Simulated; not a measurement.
**TiGeSb: the relaxed cell by functional**

The starting cell is an entry of the Crystallography Open Database, a measured cell (2009, 295 K):

```yaml
crystal:
  lattice:
    - [3.70220, 0.00000, 0.00000]
    - [0.00000, 3.70220, 0.00000]
    - [0.00000, 0.00000, 8.21370]
  atoms:
    - { symbol: Ti, position: [0.50000, 0.00000, 0.24875] }
    - { symbol: Ti, position: [0.00000, 0.50000, 0.75125] }
    - { symbol: Ge, position: [0.00000, 0.00000, 0.00000] }
    - { symbol: Ge, position: [0.50000, 0.50000, 0.00000] }
    - { symbol: Sb, position: [0.50000, 0.00000, 0.61556] }
    - { symbol: Sb, position: [0.00000, 0.50000, 0.38444] }
```

Atoms and cell were relaxed at zero pressure with plane-wave PAW DFT (one set of PAW datasets, made under PBE, for all functionals; 420 eV, r2SCAN 500 eV; 9×9×4 Γ-centred mesh, fermi-dirac occupations of width 0.100 eV; no spin polarisation, no spin-orbit coupling, no dispersion correction), keeping the symmetry (P4/nmm, No. 129).

Problem. How do the functionals compare with each other and with the entry?

Solution. The relaxed conventional cells:

```tsv
functional	a (Å)	c (Å)	volume (Å³/atom)	formation energy (eV/atom)
LDA	3.643	8.076	17.87	-0.533
PBEsol	3.675	8.149	18.34	-0.519
PBE	3.728	8.260	19.14	-0.428
r2SCAN	3.702	8.242	18.83	-0.449
the entry	3.702	8.214	18.76	–
```

LDA gives the smallest volume and PBE the largest, 7.1 % more, the usual order, since LDA overbinds and PBE's gradient terms loosen the lattice. Against the entry's volume: LDA -4.8 %, PBEsol -2.3 %, PBE +2.0 %, r2SCAN +0.3 %; r2SCAN comes nearest. The formation energies span 0.11 eV an atom, lowest under LDA.

Caveats: each relaxation keeps the start's symmetry, so a distorted cell may lie lower; computed cells are at 0 K with fixed nuclei, while the entry holds thermal expansion, often some tenths of a per cent in volume and more in soft crystals; formation energies are at zero smearing against the elements' usual phases under the same functional, gases as free molecules, uncorrected.

Run times: 5 timed runs behind this (inputs of 6 atoms) needed 45 to 99 s of wall time each (median 51 s), on 2 threads of Arm Neoverse V1. Launch command: `dft run input.yaml --threads 2 --pin off --max-ram 5632MiB --backend cpu --events-out ev --progress --plain --runs-dir out`. The hosts were shared, and the program was a development build.
